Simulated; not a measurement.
# Li2O with phosphorus replacing O: do the settings matter for the field gradients?

Cell: a supercell of Li2O (antifluorite type, Fm-3m) built from a computed structure from the Materials Project (it need not be an observed phase), with all atoms left at the host's positions.

Space group Fm-3m (No. 225); a = 9.3074 Å.

```
site  Wyckoff  site symmetry       x       y       z
 Li1      32f            .3m  0.3750  0.3750  0.3750
 Li4      32f            .3m  0.8750  0.6250  0.6250
   P       4a           m-3m  0.0000  0.0000  0.0000
 O18      24d           m.mm  0.2500  0.2500  0.0000
 O24       4b           m-3m  0.5000  0.5000  0.5000
```

One atom of each set is listed; the run and its k-mesh use a cell of 24 atoms with edges of 6.58, 6.58, 6.58 Å.

Reference run. Method: Kohn–Sham DFT, PBE, plane waves and PAW, scalar-relativistic, 420 eV cutoff, Γ-centred 4×4×4 k-points, Fermi–Dirac smearing 0.01 eV, cell charge -1.

Question: The input is changed as follows: `hamiltonian.pseudopotentials`: {kind: paw} → {kind: paw, source: dft}; `scf.lower_state_search`: not typed → off. What happens to V_zz (10²¹ V/m²) and η?

Answer: 

| site | V_zz reference | η reference | V_zz changed | η changed |
| --- | --- | --- | --- | --- |
| Li1 | 0.030 | 0.00 | 0.025 | 0.00 |
| Li4 | -0.032 | 0.00 | -0.062 | 0.00 |
| P | 0.00 | – | 0.00 | – |
| O18 | -1.42 | 0.11 | -1.41 | 0.11 |

The largest change of V_zz is on Li4, from -0.032 to -0.062. In per cent, |V_zz| changes by -1 on O (all sites that start above 0.5). Other sites without a gradient aren't listed. The cutoff that the program takes moves with it, from 420 to 930 eV. The changed run reads another set of PAW files. SCF iterations: 8 and 9.

On the reference run: The defect repeats with the cell of 24 atoms, so it feels its images: sites between two images don't show the values beside a lone defect, and zeros or small values of η there can come from the images' arrangement. A uniform background compensates the cell's charge. The neighbours have not yet relaxed around the defect (largest force 2.3 eV/Å), so a real crystal will differ.

Run times: of two timed runs behind this (inputs of 24 atoms), the shorter took 15 s of wall time and the longer 45 s, on one thread of Intel Xeon Platinum 8488C (Sapphire Rapids). Launch command: `dft run input.yaml --threads 1 --pin off --max-ram 2560MiB --backend cpu --events-out ev --progress --plain --runs-dir out`. The machines were shared with other jobs. The program was a development build.
